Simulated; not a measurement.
**How far is PAW off for HfCo?**

```
CELL_PARAMETERS angstrom
3.16400 0.00000 0.00000
0.00000 3.16400 0.00000
0.00000 0.00000 3.16400
ATOMIC_POSITIONS crystal
Hf 0.50000 0.50000 0.50000
Co 0.00000 0.00000 0.00000
```

Atom numbers follow the list: Hf1, Co2.

The cell is COD entry 1525530, as deposited and not checked against the literature; nothing was relaxed.

Other magnetic orders may lie lower; this is the state that the run reached.

No spin–orbit coupling, which matters for the heavy atoms here.

Methods: DFT, PBE, PAW with the program's default frozen-core files, scalar-relativistic; DFT, PBE, all-electron PAW with datasets made for the crystal, scalar-relativistic; DFT, PBE, all-electron LAPW, scalar-relativistic.

For PAW: a Γ-centred 13×13×13 k mesh, Fermi–Dirac smearing of 0.08 eV, cutoff 420 eV, spin-polarised from start moments Co2 2 μB. The crystal-made all-electron datasets (AE datasets) take a cutoff of 400 eV at this cell. LAPW targets a basis error of 0.5 meV/atom. The runs share mesh, smearing and spin set-up. Plane-wave (PAW) pressures include the program's estimate of the Pulay term.

Stress and pressure are positive in compression.

Levels count from the Fermi level.

```csv
quantity,PAW,AE datasets,LAPW
pressure (GPa),0.29,0.42,0.42
moment of the cell (μB),0.820,0.846,0.846
highest filled spin-up level at R (eV),-1.541,-1.595,-1.595
lowest empty spin-up level at R (eV),4.542,4.544,4.544
highest filled spin-up level at Γ (eV),-1.823,-1.838,-1.838
lowest empty spin-up level at Γ (eV),0.708,0.685,0.685
```

PAW's pressure differs from the LAPW value by -0.13 GPa. Datasets made for the crystal and LAPW share parts of one code, so their agreement isn't an independent check.

Timing: 3 timed runs behind this (inputs of 2 atoms) took 25 s to 1.7 min of wall time each, on one thread (processor not recorded). The program was a development build.
